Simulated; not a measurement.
## BaS: relaxation of cell and atoms with RPBE+D3(BJ)

Crystal: BaS.

```
CELL_PARAMETERS angstrom
0.00000 3.19375 3.19375
3.19375 0.00000 3.19375
3.19375 3.19375 0.00000
ATOMIC_POSITIONS crystal
Ba 0.00000 0.00000 0.00000
S 0.50000 0.50000 0.50000
```

| Item | Value |
| --- | --- |
| Program | unnamed code |
| Task | relaxation of cell and atoms |
| Functional | RPBE |
| Dispersion | D3(BJ) |
| Potentials or basis | built-in PAW |
| Cutoff | 420 eV (not typed: the program's choice for these potentials) |
| k mesh | 7 × 7 × 7 |
| Occupations | fermi-dirac, width 0.05 eV |
| Spin | no spin polarisation |

| Property | Result |
| --- | --- |
| Relaxed volume | 25.97 Å³/atom |
| Relaxed cell | a = 4.188 Å, b = 4.188 Å, c = 4.188 Å, α = 60.00°, β = 60.00°, γ = 60.00° |
| Space group after relaxing (to 0.05 Å) | Fm-3m (No. 225) |
| Energy gained by relaxing | 276.2 meV/atom |
| Ionic steps | 6 |
| Pressure after relaxing | 0.0 GPa |
| Band gap on the k mesh | 1.82 eV |

The path:
| step | energy change (eV) | largest force (eV/Å) | volume (Å³) |
| --- | --- | --- | --- |
| 1 | 0.0000 | 0.0000 | 65.15 |
| 2 | -0.4802 | 0.0000 | 56.08 |
| 3 | -0.5253 | 0.0000 | 49.65 |
| 4 | -0.5522 | 0.0000 | 52.26 |
| 5 | -0.5528 | 0.0000 | 51.94 |
| 6 | -0.5524 | 0.0000 | 51.94 |

Final structure:
```cif
data_structure
_symmetry_space_group_name_H-M 'P 1'
_symmetry_Int_Tables_number 1
_cell_length_a 4.1880
_cell_length_b 4.1880
_cell_length_c 4.1880
_cell_angle_alpha 60.000
_cell_angle_beta 60.000
_cell_angle_gamma 60.000
_cell_volume 51.94
loop_
_atom_site_label
_atom_site_type_symbol
_atom_site_fract_x
_atom_site_fract_y
_atom_site_fract_z
_atom_site_occupancy
Ba1 Ba 0.00000 0.00000 0.00000 1
S1 S 0.50000 0.50000 0.50000 1
```

Run time: 3.1 s on 2 threads of Intel(R) Xeon(R) Platinum 8488C (Sapphire Rapids), on a shared host, peak memory 0.4 GiB.

Caveat: the volume moved by over 15 %; odd divisions of the mesh miss points on the zone boundary, where band edges often lie, so the gap on the mesh can be too wide; the plane-wave basis is chosen anew once the cell has moved, so the energies of steps on either side of that aren't comparable; spin-orbit coupling is left out, which moves the levels of the heavy elements; the volume moved by -20 % from the deposited cell, more than functionals usually miss; the PAW data sets come from PBE, with cores solved anew for the run's functional, which leaves a small shift of forces and pressure. A k mesh can miss the band edges.
